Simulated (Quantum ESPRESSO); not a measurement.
## MgAu under changes of volume

One of the cells (17.307 Å³/atom); the others are scaled copies at fixed shape and fractional positions:

```
Au Mg
1.0
     3.25900    0.00000    0.00000
     0.00000    3.25900    0.00000
     0.00000    0.00000    3.25900
Au Mg
1 1
Direct
  0.00000 0.00000 0.00000
  0.50000 0.50000 0.50000
```

| Item | Value |
| --- | --- |
| Program | Quantum ESPRESSO 7.5 |
| Functional | PBE |
| Potentials or basis | SSSP 1.3 efficiency PBE |
| Cutoff | 816 eV |
| Density cutoff | 5987 eV |
| k mesh | 8 × 8 × 8 |
| Occupations | fermi-dirac, width 0.05 eV |
| Spin | no spin polarisation |

```csv
volume (Å³/atom),energy over the lowest point (meV/atom),pressure (GPa)
16.269,?,?
16.615,33.52,8.2
16.961,18.40,5.8
17.307,8.13,3.7
17.653,2.16,1.8
17.999,0.00,0.2
18.345,1.23,-1.3
```

Q: What does the run at 16.269 Å³/atom give?

A: Energy over the lowest point 54.13 meV/atom; pressure 10.9 GPa.

Worked out: A Birch-Murnaghan fit of order 3 (a polynomial in V^(-2/3)) to the other rows has its minimum at 18.04 Å³/atom with B0 = V·E''(V) = 80 GPa and B' = 5.2. It gives 54.11 meV/atom at 16.269 Å³/atom, against the run's 54.13, and -dE/dV = 10.9 GPa, against 10.9.

Energies are extrapolated to zero smearing.

Cost: 7 timed runs behind this (PBE single point; inputs of 2 atoms) needed 13 to 14 s of wall time each (median 13 s), on one thread of Arm Neoverse V1. Launch command: `OMP_NUM_THREADS=1 pw.x -in pw.in > pw.out`. The hosts were shared with other jobs, which can slow a run.
